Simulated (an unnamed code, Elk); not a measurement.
## Deforming GaAs

```
Ga As
1.0
     0.00000    2.82685    2.82685
     2.82685    0.00000    2.82685
     2.82685    2.82685    0.00000
Ga As
1 1
Direct
  0.00000 0.00000 0.00000
  0.75000 0.75000 0.75000
```

Atoms are numbered in the order listed.

The cell is COD entry 9008845, as deposited and not checked against the literature; nothing was relaxed.

Theory: Elk 11.2.3 with local patches, DFT, PBE, all-electron APW+lo, Dirac cores, scalar-relativistic bands.

Sampling and basis: a Γ-centred 9×9×9 k mesh, Fermi–Dirac smearing of 0.0544 eV, R·Kmax = 8 on the mean sphere radius, lmax = 10, no spin polarisation; the unnamed code's LAPW agrees with Elk's plain run of this crystal within 0.15 eV in the gap (where the two part, Elk's levels and gaps are left out).

Semilocal functionals give too small gaps.

x, y and z are the Cartesian axes of the cell as listed; fractional coordinates follow a strain, and an engineering shear is twice the off-diagonal strain component.

Vzz stands for the principal value of largest size of the field-gradient tensor, whatever its axis.

One change gave: Vzz in 10²¹ V/m²: Ga1 0 → -1.77 (η = 0.96), As2 0 → -1.79 (η = 0.92); gap on the k mesh 0.51 → 0.44 eV. Which change was it?
A. equal xy, yz and zx engineering shear strains of +2 %
B. xy engineering shear strain of +1 %
C. equal xy, yz and zx engineering shear strains of -2 %
D. equal xy, yz and zx engineering shear strains of -1 %
E. atom 2 (As) moved by (0.0000, 0.0000, 0.0700) Å
F. xy engineering shear strain of +4 %
G. equal xy, yz and zx engineering shear strains of +3 %
H. equal xy, yz and zx engineering shear strains of -3 %

F. For atom 2 (As) moved by (0.0000, 0.0000, 0.0700) Å: Vzz in 10²¹ V/m²: Ga1 0 → -2.04 (η = 0.89), As2 0 → -0.49 (η = 0.79); gap on the k mesh 0.51 → 0.31 eV. For xy engineering shear strain of +1 %: Vzz in 10²¹ V/m²: Ga1 0 → -0.44 (η = 1.00), As2 0 → -0.44 (η = 0.99); gap on the k mesh 0.51 → 0.50 eV. For equal xy, yz and zx engineering shear strains of -3 %: Vzz in 10²¹ V/m²: Ga1 0 → -2.65 (η = 0.00), As2 0 → -2.67 (η = 0.00); gap on the k mesh 0.51 → 0.46 eV. For equal xy, yz and zx engineering shear strains of -1 %: Vzz in 10²¹ V/m²: Ga1 0 → -0.88 (η = 0.00), As2 0 → -0.88 (η = 0.00); gap on the k mesh 0.51 → 0.49 eV. For equal xy, yz and zx engineering shear strains of +2 %: Vzz in 10²¹ V/m²: Ga1 0 → 1.75 (η = 0.00), As2 0 → 1.73 (η = 0.00); gap on the k mesh 0.51 → 0.47 eV. For equal xy, yz and zx engineering shear strains of -2 %: Vzz in 10²¹ V/m²: Ga1 0 → -1.76 (η = 0.00), As2 0 → -1.77 (η = 0.00); gap on the k mesh 0.51 → 0.47 eV. For equal xy, yz and zx engineering shear strains of +3 %: Vzz in 10²¹ V/m²: Ga1 0 → 2.61 (η = 0.00), As2 0 → 2.58 (η = 0.00); gap on the k mesh 0.51 → 0.43 eV.

Wall-clock times with 2 atoms in the input: unnamed code, 60 s, on one thread of Arm Neoverse processors (where recorded). Some hosts were shared, so the times are rough. The unnamed code was a development build.
